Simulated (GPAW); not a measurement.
Crystal: TiOs.

```xyz
2
Lattice="3.0800 0.0000 0.0000 0.0000 3.0800 0.0000 0.0000 0.0000 3.0800" Properties=species:S:1:pos:R:3 pbc="T T T"
Os    0.0000    0.0000    0.0000
Ti    1.5400    1.5400    1.5400
```

Base run:

- Program: GPAW 26.7.0
- Functional: PBE
- Potentials or basis: GPAW PAW data sets (gpaw-data 1.2.1)
- Cutoff: 600 eV
- Basis: pw
- k mesh: 9 × 9 × 9
- Occupations: fermi-dirac, width 0.05 eV
- Spin: no spin polarisation

Its results: band gap on the k mesh none (metal or under the smearing width); pressure 3.2 GPa.

Q: The run is repeated on the same cell with these changes: hubbard terms from none to Os d U = 4 eV, Ti d U = 4 eV. What comes out?

A: Band gap on the k mesh none (metal or under the smearing width); pressure 8.1 GPa.

Caveats: the density grid can change from cell to cell, which puts small steps into energies and stress (some runs); U without spin polarisation on a metal has little footing (some runs); the U is typed as a test and isn't derived for this compound (some runs).

Run times: of two timed runs behind this (inputs of 2 atoms), the shorter needed 18 s of wall time and the longer 1.9 min, on one thread of Arm Neoverse V2. Of these: PBE single point, 18 s. The hosts were shared with other jobs, which can slow a run.
